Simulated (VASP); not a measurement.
The system is PrSb.

```
Pr Sb
1.0
     4.14288    0.00000    0.00000
     0.00000    4.14288    0.00000
     0.00000    0.00000    3.46438
Pr Sb
1 1
Direct
  0.00000 0.00000 0.00000
  0.50000 0.50000 0.50000
```

Measurements of this composition are mostly on another form, of space group No. 225.

| Property | Result |
| --- | --- |
| Program | VASP 6.6.1 |
| Task | single point |
| Functional | PBE |
| Potentials or basis | VASP PAW PBE potentials, release 64 (Pr, Sb) |
| Cutoff | 520 eV |
| k mesh | 7 × 7 × 8 |
| Occupations | fermi-dirac, width 0.05 eV |
| Spin | collinear spin, ferromagnetic start |
| Starting moments | [2.0, 0.0] μB |

On this cell: pressure -1.3 GPa; largest force under 0.003 eV/Å; net moment 2.57 μB per cell; site moments Pr +2.22; Sb -0.06 μB; band gap on the k mesh none (metal or under the smearing width).

The same run follows on a disturbed copy (atoms moved at random, drawn with an rms of 0.05 Å):

```
CELL_PARAMETERS angstrom
4.14288 0.00000 0.00000
0.00000 4.14288 0.00000
0.00000 0.00000 3.46438
ATOMIC_POSITIONS crystal
Pr 0.99609 0.99331 0.99702
Sb 0.48508 0.50443 0.48717
```

**Question.** What does the disturbed cell give?

**Answer.** The energy (extrapolated to zero smearing) moves by +3.5 meV/atom; pressure -1.3 GPa; largest force 0.195 eV/Å; net moment 2.57 μB per cell; site moments Pr +2.22; Sb -0.06 μB; band gap on the k mesh none (metal or under the smearing width).

Forces on the atoms (eV/Å):
```
Pr  -0.133  0.135 -0.047
Sb   0.133 -0.135  0.047
```

Stress tensor (GPa, compression positive):
```
-1.43 -0.09  0.03
-0.09 -1.43 -0.03
 0.03 -0.03 -0.91
```

Caveats: the magnetic or orbital state may not be the lowest; spin-orbit coupling is left out, which moves the levels of the heavy elements; without U or exact exchange the f levels are misplaced, which can close gaps and shift moments and volumes.

Timing: of two timed runs behind this (PBE single point; inputs of 2 atoms), the shorter took 2.2 min of wall time and the longer 13 min, on one MPI rank of Intel Xeon Platinum 8559C (Emerald Rapids). Launch command: `mpirun -np 1 vasp_std > vasp.out`. The hosts were shared, so the times are rough.
